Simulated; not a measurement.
The system is ZrPbO3.

```xyz
5
Lattice="4.1340 0.0000 0.0000 0.0000 2.9450 2.9485 0.0000 -2.9450 2.9485" Properties=species:S:1:pos:R:3 pbc="T T T"
Pb    0.0000    0.0000    0.0000
Zr    2.0670    0.0000    3.1313
O     0.0000    0.0000    3.0664
O     2.0670   -1.4136    1.6394
O     2.0670    1.4136    1.6394
```

| Item | Value |
| --- | --- |
| Program | unnamed code |
| Task | relaxation of cell and atoms |
| Functional | LDA |
| Potentials or basis | all-electron LAPW, scalar-relativistic |
| Basis error allowed | 0.002 eV/atom |
| k mesh | 6 × 6 × 6 |
| Occupations | fermi-dirac, width 0.05 eV |
| Spin | no spin polarisation |

At the start: volume 14.36 Å³/atom.

Where does the relaxation end?

Over 11 steps the energy falls by 73.8 meV/atom and the volume is 14.10 Å³/atom (-1.8 %); space group Amm2 (No. 38, to 0.05 Å).

Step by step:
```csv
step,energy change (eV),largest force (eV/Å),volume (Å³)
1,0.0000,0.9308,71.79
2,-0.0771,0.5685,68.45
3,-0.1349,0.1842,69.37
4,-0.1680,0.4320,69.45
5,-0.2287,0.8540,69.71
6,-0.2549,1.3520,70.46
7,-0.3571,0.3821,70.07
8,-0.3679,0.1043,70.67
9,-0.3687,0.0076,70.47
10,-0.3687,0.0026,70.50
11,-0.3688,0.0025,70.50
```

Final structure:
```xyz
5
Lattice="4.0801 0.0000 0.0000 0.0000 2.9088 2.9702 0.0000 -2.9088 2.9702" Properties=species:S:1:pos:R:3 pbc="T T T"
Pb    0.0000    0.0000   -0.2924
Zr    2.0400    0.0000    3.0120
O     0.0000    0.0000    3.3181
O     2.0400   -1.5575    1.7542
O     2.0400    1.5575    1.7542
```

Caveat: the k mesh is thin for a metal, which can move the energy by tens of meV per atom.

Cost: the LDA cell relaxation behind this (5 atoms in its input) took 4.5 min on 4 threads of Arm Neoverse V2, with a peak memory of 0.81 GiB. Command: `dft run input.yaml --threads 4 --pin off --max-ram 12288MiB --backend cpu --events-out ev --progress --plain --runs-dir out`. The host was shared with other jobs. The program was a development build.
